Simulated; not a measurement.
From a trial cell to the properties of LaSF

**The experiment.** The Crystallography Open Database holds a cell as deposited of tetragonal LaSF (space group P4/nmm), temperature not stated (2001): a, c = 4.040, 6.970 Å, 18.96 Å³/atom.

The computed numbers are results of HSE06, scalar-relativistic (no spin polarisation) in a plane-wave PAW code at 420 eV, Γ-centred 4×4×4 mesh, 0.05 eV Gaussian smearing. The datasets are the program's generated set soft_2.

The chain of runs began from a cell as deposited in COD, expanded in volume.

The first cell, 1 % over the database's volume:

```cif
data_structure
_symmetry_space_group_name_H-M 'P 1'
_symmetry_Int_Tables_number 1
_cell_length_a 4.0532
_cell_length_b 4.0532
_cell_length_c 6.9929
_cell_angle_alpha 90.000
_cell_angle_beta 90.000
_cell_angle_gamma 90.000
_cell_volume 114.88
loop_
_atom_site_label
_atom_site_type_symbol
_atom_site_fract_x
_atom_site_fract_y
_atom_site_fract_z
_atom_site_occupancy
La1 La 0.50000 0.00000 0.23050 1
La2 La 0.00000 0.50000 0.76950 1
S1 S 0.50000 0.00000 0.64800 1
S2 S 0.00000 0.50000 0.35200 1
F1 F 0.00000 0.00000 0.00000 1
F2 F 0.50000 0.50000 0.00000 1
```

The runs in order:

```csv
run,level,k-mesh,kind,V (Å³/atom),P (GPa),E − E(final) (meV/atom),gap on the mesh (eV)
1,PBE,6×6×4,cell and atoms relaxed,19.28,-0.1,–,1.49
2,HSE06,4×4×4,fixed cell,19.28,-1.4,1.4,2.39
3,HSE06,4×4×4,"shape and atoms relaxed, volume fixed",19.10,-0.5,0.2,2.38
4,HSE06,4×4×4,"shape and atoms relaxed, volume fixed",19.00,0.0,0.0,2.37
```

The volume is at zero pressure for this level.

The final structure (symmetry read at 0.01 Å). It takes space group P4/nmm (No. 129, tetragonal). The conventional cell has a = 4.039 Å, b = 4.039 Å, c = 6.986 Å, α = 90.00°, β = 90.00°, γ = 90.00°. La (site symmetry 4mm) has 4 F at 2.58 Å and 1 S at 2.93 Å as nearest neighbours. Around S (site symmetry 4mm) lie 5 La at 2.93 to 2.98 Å and 4 F at 3.17 Å. Around F (site symmetry -4m2) lie 4 La at 2.58 Å and 4 F at 2.86 Å. (Shells end 15 % past the nearest neighbour.)

At the final geometry the gap, band path included, is 2.37 eV. The equation of state gives B0 = 97 GPa and B0′ = 4.4. The runs in the table took roughly 15 core-minutes.

**Why it comes out so.**

Formal charges La³⁺, S²⁻, F⁻ balance and leave closed shells on every ion, so a band insulator is expected, and the gap is 2.37 eV.

Within 0.6 eV of the edges the projected states are 85 % S 3p at the top of the valence band and 89 % La 5d at the bottom of the conduction band. The lowest excitation takes an electron from S back to La, as in polar semiconductors.

**Against experiment.** HSE06 gives 4.039, 6.986 Å and 19.00 Å³/atom, +0.2 % in volume (+0.1 % in length) from the database's cell. Agreement this close is partly luck: the calculation is for a static lattice, the crystal has zero-point motion and thermal expansion, roughly 0.7 to 1.7 % in volume at 300 K (room temperature assumed) by Grüneisen's rule, γ·3k_BT/(B0·V0) with γ of 1 to 2.5.

Scalar-relativistic only: spin–orbit splittings of the heavy atoms' levels are missing. Pressures of hybrids are less tightly converged.
